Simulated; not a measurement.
A 12-atom cell of Ba₃Zr₂O₇ (I4/mmm) from a materials database was relaxed with 3 functionals in a plane-wave code, cell and atoms free, the symmetry of the start kept (meshes: PBE 8×8×8, r2SCAN 8×8×8, PBEsol 8×8×8). (Simulation; spin polarisation is off.)

The r2SCAN result:
```
Ba Zr O
1.0
    -2.10169    2.10169   10.92661
     2.10169   -2.10169   10.92661
     2.10169    2.10169  -10.92661
Ba Zr O
3 2 7
Direct
  0.00000 0.00000 0.00000
  0.81397 0.81397 0.00000
  0.18603 0.18603 0.00000
  0.59728 0.59728 0.00000
  0.40272 0.40272 0.00000
  0.09621 0.59621 0.50000
  0.50000 0.50000 0.00000
  0.69305 0.69305 0.00000
  0.40379 0.90379 0.50000
  0.59621 0.09621 0.50000
  0.30695 0.30695 0.00000
  0.90379 0.40379 0.50000
```

The symmetry is I4/mmm (No. 139, tetragonal); a = 4.203 Å, c = 21.853 Å in the conventional setting, 16.09 Å³ an atom. Around Ba lie 12 O at 2.97 Å; around Ba lie 9 O at 2.64–2.98 Å; around Zr lie 6 O at 2.09–2.13 Å; around O lie 2 Zr at 2.10 Å and 4 Ba at 2.88–2.97 Å; around O lie 2 Zr at 2.13 Å and 4 Ba at 2.97 Å; around O lie 1 Zr at 2.09 Å and 5 Ba at 2.64–2.98 Å.

Task: Order the functionals by the relaxed volume, smallest first.
A. PBE
B. r2SCAN
C. PBEsol

Result: C (15.76 Å³/atom), B (16.09 Å³/atom), A (16.33 Å³/atom).

Task: What lattice does PBE give?

Result: a = 4.227 Å, c = 21.934 Å; the volume differs by +1.5 % from r2SCAN's. Ba has 12 O at 2.99 Å; Ba has 9 O at 2.65–2.99 Å; Zr has 6 O at 2.10–2.14 Å (further sites aren't listed).

Task: What lattice does PBEsol give?

Result: a = 4.179 Å, c = 21.649 Å; the volume differs by -2.1 % from r2SCAN's. Around Ba lie 12 O at 2.95–2.96 Å; around Ba lie 9 O at 2.60–2.96 Å; around Zr lie 6 O at 2.08–2.11 Å (further sites aren't listed).

Task: Held at the r2SCAN cell, what mean stress does PBE find, and does its sign point to its own minimum?

Result: Yes. PBE +2.09 GPa, and its relaxed volume is +1.5 % from r2SCAN's. Compression counts positive, so a positive stress asks for a larger cell.

Wall times with 12 atoms in the input: PBE band structure, 18 s; r2SCAN relaxation, 33 s; PBE relaxation, 38 s; PBEsol relaxation, 83 s. They ran on one NVIDIA H100 GPU, with 2 threads of AMD EPYC 7R13 (Zen 3). This isn't a like-for-like benchmark. The hosts were shared, so the times are rough. The program was a development build.
